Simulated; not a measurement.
**Tuning gaps by epitaxial strain**

Plane-wave DFT, r2SCAN, scalar-relativistic PAW potentials, cutoff 500 eV, no spin-orbit coupling; no spin polarisation. Equal strain along a and b of the conventional cell, c and the atoms relaxed; gaps sought over the whole zone.

```tsv
crystal	strain: gap (eV)
SnO (P4/nmm)	-6.0 %: 0.730; -4.0 %: 0.141; -2.0 %: 0.145; +0.0 %: 0.363; +2.0 %: 0.650; +4.0 %: 0.926; +6.0 %: 1.166
CsH (Fm-3m)	-6.0 %: 2.498; -4.0 %: 2.575; -2.0 %: 2.635; +0.0 %: 2.680; +2.0 %: 2.715; +4.0 %: 2.740; +6.0 %: 2.757
GaAs (P6_3mc)	-1.5 %: 1.048; +0.0 %: 0.964; +1.5 %: 0.834
ZnS (P6_3mc)	-3.0 %: 2.746; -2.0 %: 2.778; -1.0 %: 2.787; +0.0 %: 2.777; +1.0 %: 2.753; +2.0 %: 2.657; +3.0 %: 2.555
```

What are the slopes on either side of zero strain, and why can they differ?

SnO (P4/nmm) +109 and +144; CsH (Fm-3m) +23 and +18; GaAs (P6_3mc) -56 and -87; ZnS (P6_3mc) -10 and -24 meV per % (over the first step on the compressive side, then on the tensile side; a positive slope means the gap grows as the plane is stretched). The slope drops from the first side to the second in GaAs (P6_3mc). The gap is the smallest distance between any valence top and conduction valley, so its slope drops where another pair takes over. In GaAs (P6_3mc) the strain keeps the symmetry, so nothing splits at zero; most likely two bands or valleys cross within a step of it. A crossing can only lower the slope, so where it rises, as in SnO (P4/nmm), the cause is curvature. Relaxations kept the strained cell's symmetry, so distortions at large strain weren't sought, and coherent films seldom hold more than 2 to 3 %. The slope of one pair of band edges is as a rule more reliable than the Kohn–Sham gap, while the strain at which pairs cross shifts with the functional.

Spin-orbit coupling, left out, matters for the members with heavy elements.

Cost: about 28 core-minutes for the runs cited, on Intel Xeon Platinum 8488C (Sapphire Rapids), AMD EPYC 7R43 (Zen 3), Arm Neoverse V2 (shared hosts).